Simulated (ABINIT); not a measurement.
# CdO2 (P-3m1) in ABINIT: settings compared

One crystal, CdO2, is run at these levels: LDA, PBEsol; tasks: single point.

Everything below comes from runs of ABINIT 10.8.3 (patched build). Logs are shortened: lines on timing, memory, paths and dates and some standing lists are left out, and cuts for length are marked. The log counts tension as positive stress, the text compression.

### 1 The structure

The structure is trigonal, space group P-3m1 (No. 164). Conventional cell: a = 3.476 Å, b = 3.476 Å, c = 4.148 Å, α = 90.00°, β = 90.00°, γ = 120.00°. Cd (site symmetry -3m) is surrounded by 6 O at 2.25 Å. O (site symmetry 3m) is surrounded by 3 Cd at 2.25 Å.

The cell comes from a database or a generator and needn't be the stable form of this composition.

### 2 Single point, LDA

File run.abi:

```
# Pseudopotentials
pp_dirpath "./"
pseudos "Cd.upf, O.upf"

# Structure
acell 6.5691218453 6.5691218452 7.8387275841
rprim
     1.0000000000     0.0000000000     0.0000000000
    -0.5000000000     0.8660254038     0.0000000000
     0.0000000000     0.0000000000     1.0000000000
ntypat 2
znucl 48 8
natom 3
typat 1 2 2
xred
     0.0000000000     0.0000000000     0.0000000000
     0.3333333333     0.6666666667     0.2442190000
     0.6666666667     0.3333333333     0.7557810000

# Plane-wave basis
ecut 46.0

# k points
kptopt 1
ngkpt 7 7 5
nshiftk 1
shiftk 0.0 0.0 0.0

# Exchange and correlation
ixc 7

# Bands and occupations
nband 20
occopt 3
tsmear 0.05 eV

# SCF cycle
nstep 100
tolvrs 1.0e-10

# Output
iomode 3
prtwf 0
prteig 0
prtebands 0
enunit 1
prtden 1
prtvha 1
prtvclmb 1
prtpot 1
prtelf 1
```

Potentials or basis: PseudoDojo NC SR LDA v0.4.1 standard.

Launch:

```
> mpirun --bind-to none -np 4 abinit run.abi > log 2>&1
```

run.abo:

```text
.Version 10.8.3 of ABINIT
 Symmetries : space group P-3 m 1 (#164); Bravais hP (primitive hexag.)
================================================================================
 Values of the parameters that define the memory need of the present run
     intxc =       0    ionmov =       0      iscf =       7    lmnmax =       6
     lnmax =       6     mgfft =      48  mpssoang =       3    mqgrid =    3001
     natom =       3  nloc_mem =       1    nspden =       1   nspinor =       1
    nsppol =       1      nsym =      12    n1xccc =    2501    ntypat =       2
    occopt =       3   xclevel =       1
       mpw =        4393          nfft =       97200          nkpt =          32
================================================================================
================================================================================

--------------------------------------------------------------------------------
------------- Echo of variables that govern the present computation ------------
--------------------------------------------------------------------------------
 -outvars: echo values of preprocessed input variables --------
            acell      6.5691218453E+00  6.5691218452E+00  7.8387275841E+00 Bohr
              amu      1.12411000E+02  1.59994000E+01
             ecut      4.60000000E+01 Hartree
           enunit           1
              ixc           7
         kptrlatt        7    0    0      0    7    0      0    0    5
          kptrlen      3.91936379E+01
            natom           3
            nband          20
            ngfft          45      45      48
             nkpt          32
            nstep         100
             nsym          12
           ntypat           2
           occopt           3
        prtebands           0
           prteig           0
           prtelf           1
           prtpot           1
         prtvclmb           1
           prtvha           1
            prtwf           0
            rprim      1.0000000000E+00  0.0000000000E+00  0.0000000000E+00
                      -5.0000000000E-01  8.6602540380E-01  0.0000000000E+00
                       0.0000000000E+00  0.0000000000E+00  1.0000000000E+00
          spgroup         164
           tolvrs      1.00000000E-10
           tsmear      1.83746611E-03 Hartree
            typat      1  2  2
           xangst      0.0000000000E+00  0.0000000000E+00  0.0000000000E+00
                       1.7639334156E-11  2.0070020802E+00  1.0130389720E+00
                       1.7381147869E+00  1.0035010401E+00  3.1350370252E+00
            xcart      0.0000000000E+00  0.0000000000E+00  0.0000000000E+00
                       3.3333510598E-11  3.7926842657E+00  1.9143662119E+00
                       3.2845609227E+00  1.8963421329E+00  5.9243613722E+00
             xred      0.0000000000E+00  0.0000000000E+00  0.0000000000E+00
                       3.3333333333E-01  6.6666666667E-01  2.4421900000E-01
                       6.6666666667E-01  3.3333333333E-01  7.5578100000E-01
            znucl       48.00000    8.00000

================================================================================

 chkinp: Checking input parameters for consistency.

================================================================================
== DATASET  1 ==================================================================

--- !DatasetInfo
iteration_state: {dtset: 1, }
dimensions: {natom: 3, nkpt: 32, mband: 20, nsppol: 1, nspinor: 1, nspden: 1, mpw: 4393, }
cutoff_energies: {ecut:  46.0, pawecutdg:  -1.0, }
electrons: {nelect:   3.20000000E+01, charge:   0.00000000E+00, occopt:   3.00000000E+00, tsmear:   1.83746611E-03, }
meta: {optdriver: 0, ionmov: 0, optcell: 0, iscf: 7, paral_kgb: 0, }
...

 Exchange-correlation functional for the present dataset will be:
  LDA: Perdew-Wang 92 LSD fit to Ceperley-Alder data - ixc=7
  J.P.Perdew and Y.Wang, PRB 45, 13244 (1992)

 Real(R)+Recip(G) space primitive vectors, cartesian coordinates (Bohr,Bohr^-1):
 R(1)=  6.5691218  0.0000000  0.0000000  G(1)=  0.1522273  0.0878885  0.0000000
 R(2)= -3.2845609  5.6890264  0.0000000  G(2)=  0.0000000  0.1757770  0.0000000
 R(3)=  0.0000000  0.0000000  7.8387276  G(3)=  0.0000000  0.0000000  0.1275717
 Unit cell volume ucvol=  2.9294820E+02 bohr^3
 Angles (23,13,12)=  9.00000000E+01  9.00000000E+01  1.20000000E+02 degrees

 getcut: wavevector=  0.0000  0.0000  0.0000  ngfft=  45  45  48
         ecut(hartree)=     46.000   => boxcut(ratio)=   2.00563

--- Pseudopotential description ------------------------------------------------
- pspini: atom type   1  psp file is ./Cd.upf
12 -1012 2 -1 1336                            pspcod,pspxc,lmax,lloc,mmax
     nproj     2     2     2

- pspini: atom type   2  psp file is ./O.upf
12 -1012 2 -1 926                             pspcod,pspxc,lmax,lloc,mmax
     nproj     2     2     1

   1.14949621E+03                                ecore*ucvol(ha*bohr**3)
--------------------------------------------------------------------------------

================================================================================

--- !BeginCycle
iteration_state: {dtset: 1, }
solver: {iscf: 7, nstep: 100, nline: 4, wfoptalg: 0, }
tolerances: {tolvrs: 1.00E-10, }
...

     iter   Etot(hartree)      deltaE(h)  residm     vres2
 ETOT  1  -204.80477006893    -2.048E+02 7.272E+00 1.085E+04
 ETOT  2  -205.51479965730    -7.100E-01 8.985E-01 2.007E+04
 ETOT  3  -207.87994410782    -2.365E+00 8.788E-02 1.900E+03
 ETOT  4  -207.99449867551    -1.146E-01 6.330E-02 1.136E+03
 ETOT  5  -208.08193096301    -8.743E-02 6.322E-03 3.145E+02
 ETOT  6  -208.11081596785    -2.889E-02 4.496E-03 6.727E+01
 ETOT  7  -208.11798678760    -7.171E-03 5.406E-03 6.709E+00
 ETOT  8  -208.11877952596    -7.927E-04 8.163E-03 2.382E-01
 ETOT  9  -208.11880002733    -2.050E-05 3.391E-03 6.225E-02
 ETOT 10  -208.11880761352    -7.586E-06 2.992E-03 6.081E-04
 ETOT 11  -208.11880768152    -6.800E-08 1.486E-03 9.837E-05
 ETOT 12  -208.11880769403    -1.251E-08 3.266E-04 6.040E-08
 ETOT 13  -208.11880769405    -2.186E-11 2.724E-04 4.413E-08
 ETOT 14  -208.11880769406    -5.031E-12 2.447E-05 9.710E-11

 At SCF step   14       vres2   =  9.71E-11 < tolvrs=  1.00E-10 =>converged.

 Compute ELF
--------------------------------------------------------------------------------

 Compute kinetic energy density

 Compute gradient of the electron density
 Electron Localization Function (ELF) [min:0;max:1]
)     Maximum=    8.6668E-01  at reduced coord.    0.6889    0.3778    0.6250
)     Minimum=    4.2715E-06  at reduced coord.    0.0000    0.0000    0.0000
   Integrated=    7.9434E+01

--------------------------------------------------------------------------------
 End of ELF section

 Cartesian components of stress tensor (hartree/bohr^3)
  sigma(1 1)=  5.56916505E-04  sigma(3 2)=  0.00000000E+00
  sigma(2 2)=  5.56916505E-04  sigma(3 1)=  0.00000000E+00
  sigma(3 3)=  4.49512472E-04  sigma(2 1)= -1.22620571E-13

--- !ResultsGS
iteration_state: {dtset: 1, }
comment   : Summary of ground state results
lattice_vectors:
- [  6.5691218,   0.0000000,   0.0000000, ]
- [ -3.2845609,   5.6890264,   0.0000000, ]
- [  0.0000000,   0.0000000,   7.8387276, ]
lattice_lengths: [   6.56912,    6.56912,    7.83873, ]
lattice_angles: [ 90.000,  90.000, 120.000, ] # degrees, (23, 13, 12)
lattice_volume:   2.9294820E+02
convergence: {deltae: -5.031E-12, res2:  9.710E-11, residm:  2.447E-05, diffor: null, }
etotal    :  -2.08118808E+02
entropy   :   0.00000000E+00
fermie    :   9.92533702E-02
cartesian_stress_tensor: # hartree/bohr^3
- [  5.56916505E-04,  -1.22620571E-13,   0.00000000E+00, ]
- [ -1.22620571E-13,   5.56916505E-04,   0.00000000E+00, ]
- [  0.00000000E+00,   0.00000000E+00,   4.49512472E-04, ]
pressure_GPa:  -1.5332E+01
xred      :
- [  0.0000E+00,   0.0000E+00,   0.0000E+00, Cd]
- [  3.3333E-01,   6.6667E-01,   2.4422E-01,  O]
- [  6.6667E-01,   3.3333E-01,   7.5578E-01,  O]
cartesian_forces: # hartree/bohr
- [ -0.00000000E+00,  -0.00000000E+00,  -0.00000000E+00, ]
- [ -1.63957697E-28,  -4.73305103E-28,  -9.29606071E-03, ]
- [  1.63957697E-28,   4.73305103E-28,   9.29606071E-03, ]
force_length_stats: {min:   0.00000000E+00, max:   9.29606071E-03, mean:   6.19737381E-03, }
...

 Integrated electronic density in atomic spheres:
 ------------------------------------------------
 Atom  Sphere_radius  Integrated_density
    1        2.00000         17.06160924
    2        2.00000          5.77433305
    3        2.00000          5.77433305
================================================================================

 ----iterations are completed or convergence reached----

 Mean square residual over all n,k,spin=   65.020E-09; max=  24.473E-06
 reduced coordinates (array xred) for    3 atoms
       0.000000000000      0.000000000000      0.000000000000
       0.333333333333      0.666666666667      0.244219000000
       0.666666666667      0.333333333333      0.755781000000
 rms dE/dt=  3.4351E-02; max dE/dt=  7.2869E-02; dE/dt below (all hartree)
    1       0.000000000000      0.000000000000      0.000000000000
    2       0.000000000000      0.000000000000      0.072869287514
    3      -0.000000000000     -0.000000000000     -0.072869287514

 cartesian coordinates (angstrom) at end:
    1      0.00000000000000     0.00000000000000     0.00000000000000
    2      0.00000000001764     2.00700208021514     1.01303897195246
    3      1.73811478691857     1.00350104010757     3.13503702521589

 cartesian forces (hartree/bohr) at end:
    1     -0.00000000000000    -0.00000000000000    -0.00000000000000
    2     -0.00000000000000    -0.00000000000000    -0.00929606071042
    3      0.00000000000000     0.00000000000000     0.00929606071042
 frms,max,avg= 4.3822050E-03 9.2960607E-03   0.000E+00  0.000E+00  0.000E+00 h/b

 cartesian forces (eV/Angstrom) at end:
    1     -0.00000000000000    -0.00000000000000    -0.00000000000000
    2     -0.00000000000000    -0.00000000000000    -0.47802266143949
    3      0.00000000000000     0.00000000000000     0.47802266143949
 frms,max,avg= 2.2534204E-01 4.7802266E-01   0.000E+00  0.000E+00  0.000E+00 e/A
 length scales=  6.569121845300  6.569121845200  7.838727584100 bohr
              =  3.476229573820  3.476229573767  4.148075997168 angstroms
 Fermi (or HOMO) energy (eV) =   2.70082   Average Vxc (eV)= -10.98681
 Eigenvalues (   eV  ) for nkpt=  32  k points:
 kpt#   1, nband= 20, wtk=  0.00408, kpt=  0.0000  0.0000  0.0000 (reduced coord)
 -97.58742  -58.73112  -58.72170  -58.72170  -14.16466  -12.67796   -4.51766   -4.51766
  -4.13786   -3.51941   -3.51941    0.52673    1.74949    1.74949    2.64703    2.64703
   2.73656    5.85041   10.96818   16.08391
 prteigrs : prtvol=0 or 1, do not print more k-points.

--- !EnergyTerms
iteration_state     : {dtset: 1, }
comment             : Components of total free energy in Hartree
kinetic             :  8.26063009631127E+01
hartree             :  6.62933785291048E+01
xc                  : -3.20097092897564E+01
Ewald energy        : -1.20599062707161E+02
psp_core            :  3.92388892085952E+00
local_psp           : -2.07215983893293E+02
non_local_psp       : -1.11605954908055E+00
internal            : -2.08117247026214E+02
'-kT*entropy'       : -1.56066784240785E-03
total_energy        : -2.08118807694057E+02
total_energy_eV     : -5.66320126121602E+03
band_energy         : -2.30921776874544E+01
...

 Cartesian components of stress tensor (hartree/bohr^3)
  sigma(1 1)=  5.56916505E-04  sigma(3 2)=  0.00000000E+00
  sigma(2 2)=  5.56916505E-04  sigma(3 1)=  0.00000000E+00
  sigma(3 3)=  4.49512472E-04  sigma(2 1)= -1.22620571E-13

-Cartesian components of stress tensor (GPa)         [Pressure= -1.5332E+01 GPa]
- sigma(1 1)=  1.63850493E+01  sigma(3 2)=  0.00000000E+00
- sigma(2 2)=  1.63850493E+01  sigma(3 1)=  0.00000000E+00
- sigma(3 3)=  1.32251135E+01  sigma(2 1)= -3.60762176E-09

== END DATASET(S) ==============================================================
================================================================================

 -outvars: echo values of variables after computation  --------
            acell      6.5691218453E+00  6.5691218452E+00  7.8387275841E+00 Bohr
           etotal     -2.0811880769E+02
            fcart     -0.0000000000E+00 -0.0000000000E+00 -0.0000000000E+00
                      -1.6395769703E-28 -4.7330510258E-28 -9.2960607104E-03
                       1.6395769703E-28  4.7330510258E-28  9.2960607104E-03
            rprim      1.0000000000E+00  0.0000000000E+00  0.0000000000E+00
                      -5.0000000000E-01  8.6602540380E-01  0.0000000000E+00
                       0.0000000000E+00  0.0000000000E+00  1.0000000000E+00
           strten      5.5691650507E-04  5.5691650500E-04  4.4951247242E-04
                       0.0000000000E+00  0.0000000000E+00 -1.2262057135E-13
           xangst      0.0000000000E+00  0.0000000000E+00  0.0000000000E+00
                       1.7639334156E-11  2.0070020802E+00  1.0130389720E+00
                       1.7381147869E+00  1.0035010401E+00  3.1350370252E+00
             xred      0.0000000000E+00  0.0000000000E+00  0.0000000000E+00
                       3.3333333333E-01  6.6666666667E-01  2.4421900000E-01
                       6.6666666667E-01  3.3333333333E-01  7.5578100000E-01
 Calculation completed.
```

It took 28 s on 4 MPI ranks of Arm Neoverse V2, shared host; peak memory 0.32 GiB.

Results:

| Item | Value |
| --- | --- |
| Free energy | -5663.2013 eV |
| Largest force | 0.478 eV/Å |
| Band gap on the k mesh | none (metal or under the smearing width) |
| Valence electrons inside the program's atomic spheres | Cd 17.06; O 5.77 |

Forces on the atoms (eV/Å):
```
Cd   0.000  0.000  0.000
O    0.000  0.000 -0.478
O    0.000  0.000  0.478
```

Levels at points of the mesh, in eV from the Fermi level:
```csv
k point,band 12,band 13,band 14,band 15,band 16,band 17,band 18,band 19,band 20
"(0.00, 0.00, 0.00)",-2.17,-0.95,-0.95,-0.05,-0.05,0.04,3.15,8.27,13.38
```

Caveat: the cutoff is too short for stress, so the log's stress isn't used.

(Continued in part 2 of 3.)
